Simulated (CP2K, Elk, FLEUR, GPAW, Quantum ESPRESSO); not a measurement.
# Equation of state of Ag under PBEsol

```cif
data_structure
_symmetry_space_group_name_H-M 'Fm-3m'
_symmetry_Int_Tables_number 225
_cell_length_a 4.0855
_cell_length_b 4.0855
_cell_length_c 4.0855
_cell_angle_alpha 90.000
_cell_angle_beta 90.000
_cell_angle_gamma 90.000
_cell_volume 68.19
loop_
_atom_site_label
_atom_site_type_symbol
_atom_site_symmetry_multiplicity
_atom_site_Wyckoff_symbol
_atom_site_fract_x
_atom_site_fract_y
_atom_site_fract_z
_atom_site_occupancy
Ag1 Ag 4 a 0.00000 0.00000 0.00000 1
```

The cell was scaled at fixed shape and fractions and run with CP2K, POTENTIAL_UZH Ag GTH-PBE-q11; TZVP-MOLOPT-PBE-GTH basis; PBEsol, k mesh 11 × 11 × 11 on the cell of 1 atom, fermi-dirac occupations of 0.05 eV, no spin polarisation, no spin-orbit coupling. The potentials were made for PBE. Energies are those that the program minimises, any entropy of the smearing included. For a metal such a mesh isn't converged to the digits shown.

```csv
V (Å³/atom),energy over the lowest row (meV/atom)
16.0252,11.28
16.3662,2.64
16.7071,0.00
17.0481,2.60
17.3890,?
17.7300,20.80
18.0710,35.24
```

Fit the third-order Birch-Murnaghan form, give V0, B0 and B′, and predict the energy left open.

With y = (V0/V)^(2/3), E = E0 + (9 V0 B0/16) [(y - 1)³ B′ + (y - 1)² (6 - 4y)]. Least squares through the rows shown give V0 = 16.7000 Å³/atom, E0 = 0.00 meV, B0 = 120.5 GPa (1 eV/Å³ = 160.218 GPa) and B′ = 5.95, with a largest miss of 0.01 meV. At V = 17.3890 the form with these constants gives 9.73 meV; the run gave 9.73 meV an atom. Other set-ups at this level, from all their volumes (Å³/atom, GPa): Elk, all-electron APW+lo, large basis: V0 16.596, B0 120.2; FLEUR, all-electron, FLAPW: V0 16.605, B0 121.3; GPAW, PAW data sets generated for this functional: V0 16.615, B0 119.3; Quantum ESPRESSO, PseudoDojo 0.4 SR PBEsol stringent: V0 16.618, B0 120.4. Measured volume: 17.05 Å³/atom (arxiv:1608.01376), so the fit lies -2.1 % from it. The runs are for a static lattice.

The curve is steeper on compression than on expansion, as expected for a noble metal: squeezing the lattice drives the filled 4d shells into each other, while stretching it only gradually weakens the cohesion from the sp electrons and their hybridisation with the d states. The open point lies between fitted volumes, so its recovery shows that the curve is smooth and the form adequate, not that the functional is accurate.

The fitted volume is larger than in all four other set-ups, whereas the bulk modulus falls within their spread. The offset probably comes from the pseudopotential or the local basis, and the closer approach to the measured volume is therefore no merit of PBEsol. The all-electron volumes are smaller still, so the underestimate belongs largely to the comparison of static PBEsol with experiment. Zero-point motion and thermal expansion enlarge the real crystal and account for part of it. They also soften the lattice, in keeping with silver's measured bulk modulus being lower than the values here.

Wall time: PBEsol equation of state in Quantum ESPRESSO, 77 s on one thread, on Arm Neoverse V1 or Arm Neoverse V2. The hosts were shared with other jobs. Quantum ESPRESSO was version 7.5.
